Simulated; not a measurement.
# B on a Zn site in ZnSe, calculated

Computed with a plane-wave PAW code (scalar-relativistic, PAW set soft_2): PBE, collinear spin where a state has unpaired electrons to hold, 420 eV cutoff, k-mesh 2×2×2 shifted by half a step.

The relaxed host crystal (Kohn–Sham gap 1.15 eV over the whole zone):

```
CELL_PARAMETERS angstrom
0.00000 2.86588 2.86588
2.86588 0.00000 2.86588
2.86588 2.86588 0.00000
ATOMIC_POSITIONS crystal
Zn 0.00000 0.00000 0.00000
Se 0.75000 0.75000 0.75000
```

Supercell of 32 atoms, rows of the matrix [[-1,3,-1],[3,-1,-1],[-1,-1,-1]] times the cell vectors; B on a Zn site at (0.000, 0.000, 0.000) in fractions of the cell above. Atoms are relaxed at the host's cell; charged cells sit in a uniform background.

Question: How does the lattice relax around the defect, and where do the electrons go?

Answer: Distances from the B atom (Å), by shell of the perfect crystal:

```
shell  perfect crystal  charge +1  charge 0
 4 Se             2.48       2.15      2.19
```

```tsv
charge	moment of the cell (μB)	moment on B (μB)	gap of the cell on the mesh (eV)	carriers
+1	0.00	0.00	2.65	none in the bands
0	0.44	0.04	0.00	in a band of the host or near its edge
```

On this mesh the host's own supercell has a gap of 2.97 eV.

Question: What do these numbers say about the valence and the carriers?

Answer: At charge 0 a carrier lies in a band of the host or at its edge (levels aligned by the semicore states), so it isn't shown to be bound to the defect (semilocal functionals spread carriers too far and can miss a bound one), and no level is taken from that state.

No formation energy is given for the neutral state, since the neutral cell holds a carrier in a band.

No transition between neighbouring charges can be given. At the conduction band bottom the charges +1 and 0 tie once band filling is counted. Lowest charge for a Fermi level at the valence band top: +1, at mid gap: +1 (among the charges +1, 0). With the Fermi level at the valence band top the state +1 costs 1.69 eV, and 2.27 eV with the Fermi level at mid gap, which lies 0.58 eV above the valence band top; atoms are taken from and to the elements' standard states.

Caveats: semilocal functionals make gaps too small, which shifts levels too; small supercell, so energies and levels can be off by tenths of an eV; the atoms kept the symmetry of the start, so a distorted state could lie lower; the program doubts the potential alignment, as is usual in cells this small.

Boron on the zinc site acts as a donor: it brings one valence electron more than zinc, and giving that electron up leaves the closed-shell +1 state, with all bonding states to selenium filled. The strong inward relaxation, from 2.48 to 2.15 Å, follows from the small size of boron, whose compact 2s and 2p orbitals need short contacts to overlap well with selenium. The surrounding lattice probably resists further contraction, since each selenium is also held by its zinc neighbours.

Adding the electron lengthens the B–Se distances only to 2.19 Å and puts a moment of just 0.04 μB on boron. This suggests a largely host-like state with some B–Se antibonding admixture, rather than a boron-centred radical. The fractional cell moment fits a partly polarised, partly filled band better than one localised spin.

The cost of the +1 state rises with the Fermi level, as expected for a donor, so incorporation becomes harder as the crystal turns n-type. Whether boron would yield free electrons also depends on compensating native defects, such as zinc vacancies, which aren't treated here.

Run times: 6 of the runs behind this needed 1.2 s to 2.3 min of wall time each (median 11 s), on 8 threads of Arm Neoverse V1. Among them: PBE cell relaxation (2 atoms), 2 s; PBE phonon run, 8.7 s; PBE single point (32 atoms), 14 s; PBE relaxation (2 runs, 32 atoms), 42 s to 2.3 min each. Launch command: `dft run input.yaml --threads 8 --pin off --max-ram 16384MiB --backend cpu --events-out ev --progress --plain --runs-dir out`. This isn't a like-for-like benchmark. The machines were shared, so the times are rough. The program was a development build.
